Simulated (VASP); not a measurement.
Set up this calculation in VASP 6.6.1, as the native input.

| Quantity | Value |
| --- | --- |
| Task | band structure |
| Functional | PBEsol |
| Potentials or basis | VASP PAW PBE potentials, release 64 (Rh_pv, Nb_sv) |
| Cutoff | 520 eV |
| k mesh | 7 × 7 × 5 |
| Occupations | fermi-dirac, width 0.05 eV |
| Spin | spin-orbit coupling, no magnetisation |
| Further INCAR settings | ALGO = Normal; EDIFF = 1e-06 |

The system is NbRh.

```
CELL_PARAMETERS angstrom
2.84200 0.00000 0.00000
0.00000 2.84200 0.00000
0.00000 0.00000 3.80900
ATOMIC_POSITIONS crystal
Rh 0.50000 0.50000 0.50000
Nb 0.00000 0.00000 0.00000
```

The input as run:

POSCAR

```
NbRh
1.0
    2.8420000000      0.0000000000      0.0000000000
    0.0000000000      2.8420000000      0.0000000000
    0.0000000000      0.0000000000      3.8090000000
Rh Nb
1 1
Direct
    0.5000000000      0.5000000000      0.5000000000
    0.0000000000      0.0000000000      0.0000000000
```

INCAR.step1

```
  PREC = Accurate
  ENCUT = 520
  EDIFF = 1E-6
  ISMEAR = -1
  SIGMA = 0.05
  LREAL = F
  LASPH = T
  NELM = 60
  ALGO = Normal
  ISIF = 2
  LWAVE = F
  LCHARG = T
  MAGMOM = 0 0 0 0 0 0
  LORBIT = 11
  LSORBIT = T
  GGA_COMPAT = F
  LMAXMIX = 4
  GGA = PS
```

KPOINTS.step1

```
regular mesh
0
Gamma
  7 7 5
```

INCAR.step2

```
  PREC = Accurate
  ENCUT = 520
  EDIFF = 1E-6
  ISMEAR = 0
  SIGMA = 0.05
  LREAL = F
  LASPH = T
  NELM = 60
  ALGO = Normal
  ISIF = 2
  LWAVE = F
  LCHARG = F
  MAGMOM = 0 0 0 0 0 0
  LORBIT = 11
  LSORBIT = T
  GGA_COMPAT = F
  LMAXMIX = 4
  GGA = PS
  ICHARG = 11
```

KPOINTS.step2

```
path GXMGZRAZ,XR,MA
20
line-mode
reciprocal
 0.0000000000  0.0000000000  0.0000000000  G
 0.0000000000  0.5000000000  0.0000000000  X

 0.0000000000  0.5000000000  0.0000000000  X
 0.5000000000  0.5000000000  0.0000000000  M

 0.5000000000  0.5000000000  0.0000000000  M
 0.0000000000  0.0000000000  0.0000000000  G

 0.0000000000  0.0000000000  0.0000000000  G
 0.0000000000  0.0000000000  0.5000000000  Z

 0.0000000000  0.0000000000  0.5000000000  Z
 0.0000000000  0.5000000000  0.5000000000  R

 0.0000000000  0.5000000000  0.5000000000  R
 0.5000000000  0.5000000000  0.5000000000  A

 0.5000000000  0.5000000000  0.5000000000  A
 0.0000000000  0.0000000000  0.5000000000  Z

 0.0000000000  0.5000000000  0.0000000000  X
 0.0000000000  0.5000000000  0.5000000000  R

 0.5000000000  0.5000000000  0.0000000000  M
 0.5000000000  0.5000000000  0.5000000000  A
```

Potentials or basis: VASP PAW PBE potentials, release 64 (Rh_pv, Nb_sv).

Run with:

```bash
$ cat potpaw_PBE.64/Rh_pv/POTCAR potpaw_PBE.64/Nb_sv/POTCAR > POTCAR
$ cp INCAR.step1 INCAR
$ cp KPOINTS.step1 KPOINTS
$ mpirun -np 1 vasp_ncl > vasp.out
$ cp INCAR.step2 INCAR
$ cp KPOINTS.step2 KPOINTS
$ mpirun -np 1 vasp_ncl > vasp.out
```

Run time: 2.4 min on 1 thread of Intel(R) Xeon(R) 6975P-C (Granite Rapids) (shared host), peak memory 0.41 GiB.
